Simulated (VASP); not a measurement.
Li2Se, 3 atoms in the cell. Symmetry: I4/mmm, No. 139, tetragonal system. The conventional cell has a = 4.246 Å, b = 4.246 Å, c = 6.305 Å, α = 90.00°, β = 90.00°, γ = 90.00°. Around Li (site symmetry -4m2) lie 4 Se at 2.64 Å and 4 Li at 3.00 Å. Around Se (site symmetry 4/mmm) lie 8 Li at 2.64 Å.  The cell isn't the ideal one: strain +0.000 along x and y, +0.050 along z, atoms carried along.

| Quantity | Value |
| --- | --- |
| Program | VASP 6.6.1 |
| Task | single point |
| Functional | r2SCAN |
| Potentials or basis | VASP PAW PBE potentials, release 64 (Li_sv, Se) |
| Cutoff | 520 eV |
| k mesh | 8 × 8 × 8 |
| Occupations | gaussian, width 0.05 eV |
| Spin | no spin polarisation |
| Dipole correction | no |
| Further INCAR settings | ALGO = Normal; EDIFF = 1e-06; NBANDS = 13 |

Potentials or basis: VASP PAW PBE potentials, release 64 (Li_sv, Se).

Run with:

```bash
$ cat potpaw_PBE.64/Li_sv/POTCAR potpaw_PBE.64/Se/POTCAR > POTCAR
$ cp INCAR.step1 INCAR
$ mpirun -np 1 vasp_std > vasp.out
$ cp INCAR.step2 INCAR
$ mpirun -np 1 vasp_std > vasp.out
```

Hardware: 1 thread of Intel(R) Xeon(R) Platinum 8559C (Emerald Rapids), with other jobs on the host.

Q: Estimate the wall time of this run.

A: Run time: 81 s on 1 thread of Intel(R) Xeon(R) Platinum 8559C (Emerald Rapids) (shared host), peak memory 0.2 GiB. Counts: scf iterations 15, k points 59.
